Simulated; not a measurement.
## NbAl3 under changes of volume

One of the cells (15.774 Å³/atom); the others are scaled copies at fixed shape and fractional positions:

```
Nb Al
1.0
    -1.91698    1.91698    4.29245
     1.91698   -1.91698    4.29245
     1.91698    1.91698   -4.29245
Nb Al
1 3
Cartesian
  0.0000 0.0000 0.0000
  1.9170 0.0000 2.1462
  0.0000 1.9170 2.1462
  0.0000 0.0000 4.2925
```

The cell comes from a database or a generator and needn't be the stable form of this composition.

```yaml
Program: an electronic-structure code
Functional: r2SCAN
Potentials_or_basis: all-electron LAPW, scalar-relativistic
Cutoff: 190 eV (chosen from the basis error)
Basis_error_allowed: 0.002 eV/atom
k_mesh: 10 × 10 × 10
Occupations: fermi-dirac, width 0.05 eV
Spin: no spin polarisation
```

| volume (Å³/atom) | energy over the lowest point (meV/atom) | pressure (GPa) |
| --- | --- | --- |
| 14.828 | 26.16 | 9.4 |
| 15.143 | 11.12 | 5.9 |
| 15.459 | 2.61 | 2.8 |
| 15.774 | 0.00 | -0.1 |
| 16.089 | ? | ? |
| 16.405 | 10.26 | -5.0 |
| 16.720 | 22.19 | -7.1 |

**Question.** What does the run at 16.089 Å³/atom give?

**Answer.** Energy over the lowest point 2.70 meV/atom; pressure -2.6 GPa.

Worked out: A Birch-Murnaghan fit of order 3 (a polynomial in V^(-2/3)) to the other rows has its minimum at 15.77 Å³/atom with B0 = V·E''(V) = 136 GPa and B' = 4.0 at fixed shape and positions, which overstates the stiffness. It gives 2.71 meV/atom at 16.089 Å³/atom, against the run's 2.70, and -dE/dV = -2.6 GPa, against -2.6.

Energies are extrapolated to zero smearing.

Run times: 7 timed runs behind this (r2SCAN single point; inputs of 4 atoms) needed 22 s of wall time each, on 2 threads of Arm Neoverse V2. Launch command: `dft run input.yaml --threads 2 --pin off --max-ram 8192MiB --backend cpu --events-out ev --progress --plain --runs-dir out`. The hosts were shared with other jobs. The program was a development build.
